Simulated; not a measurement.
**Two states of CoAs₃**

```
Co As
1.0
    -4.11900    4.11900    4.11900
     4.11900   -4.11900    4.11900
     4.11900    4.11900   -4.11900
Co As
4 12
Cartesian
  2.0595 2.0595 2.0595
  2.0595 2.0595 -2.0595
  -2.0595 2.0595 2.0595
  2.0595 -2.0595 2.0595
  0.0000 2.8355 1.2472
  0.0000 5.4025 1.2472
  4.1190 1.2835 2.8718
  4.1190 -1.2835 2.8718
  1.2472 0.0000 2.8355
  1.2472 0.0000 5.4025
  2.8718 4.1190 1.2835
  2.8718 4.1190 -1.2835
  2.8355 1.2472 0.0000
  5.4025 1.2472 0.0000
  1.2835 2.8718 4.1190
  -1.2835 2.8718 4.1190
```

Level: PBE, with U_eff = 6.59 eV on Co d (all-electron-ortho-atomic projectors); 420 eV; 4×4×4 Γ-centred mesh; fermi-dirac occupations (width 0.0401 eV); the program, fixed geometry.

State A: no moments (no spin polarisation). State B: Co1 down, Co2 down, Co3 down, Co4 up (collinear spin).

Compare the two self-consistent states.

State B is lower by 18.7 meV an atom at zero smearing.

| state | free energy (meV/atom) | largest moment in a small sphere (μB) | net moment (μB/cell) | gap on mesh (eV) | pressure (GPa) | largest force (eV/Å) |
| --- | --- | --- | --- | --- | --- | --- |
| A | 18.8 | 0.00 | 0.00 | metal | 2.0 | 0.18 |
| B | 0.0 | 1.16 | 0.17 | metal | 6.3 | 0.57 |

Origin: a database entry at a rescaled volume.

Of two timed runs behind this (inputs of 16 atoms), the shorter needed 3.2 min of wall time and the longer 20 min, on 2 threads (processor not recorded). The program was a development build.
